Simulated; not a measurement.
Input of a run:

The input input.yaml:

```yaml
crystal:
  lattice:
    - [0.0, 2.035, 2.035]
    - [2.035, 0.0, 2.035]
    - [2.035, 2.035, 0.0]
  atoms:
    - { symbol: Au, position: [0.0, 0.0, 0.0] }
kpoints:
  mp_grid: { grid: [11, 11, 11] }
scf:
  occupations: { method: fermi_dirac, width: 0.05 }
hamiltonian:
  xc: r2scan
  pseudopotentials: { kind: all_electron, lapw: { basis_error: 0.001 } }
output:
  forces: true
  stress: true
relax:
  f_tol: 0.005
  max_steps: 60
  cell: {}
```

Potentials or basis: all-electron LAPW, scalar-relativistic.

Command:

```bash
$ dft run input.yaml --threads 1 --pin off --max-ram 3072MiB --backend cpu --events-out ev --progress --plain --runs-dir out
```

Task: Estimate the relaxed volume.

Result: 17.53 Å³/atom.

Task: Predict the space group after relaxing (to 0.05 Å).

Result: Fm-3m (No. 225).

Task: Predict the relaxed cell.

Result: a = 2.916 Å, b = 2.916 Å, c = 2.916 Å, α = 60.00°, β = 60.00°, γ = 60.00°.

Final structure:
```yaml
crystal:
  lattice:
    - [0.00000, 2.06170, 2.06170]
    - [2.06170, 0.00000, 2.06170]
    - [2.06170, 2.06170, 0.00000]
  atoms:
    - { symbol: Au, position: [0.00000, 0.00000, 0.00000] }
```

Spin-orbit coupling is left out, which matters for the levels of Au. Zero-point motion and thermal expansion aren't in these numbers.

Run time: the r2SCAN cell relaxation behind this took 28 s (wall time) on one thread of Arm Neoverse V2, with a peak memory of 0.31 GiB. The host was shared, so the time is rough. The program was a development build.
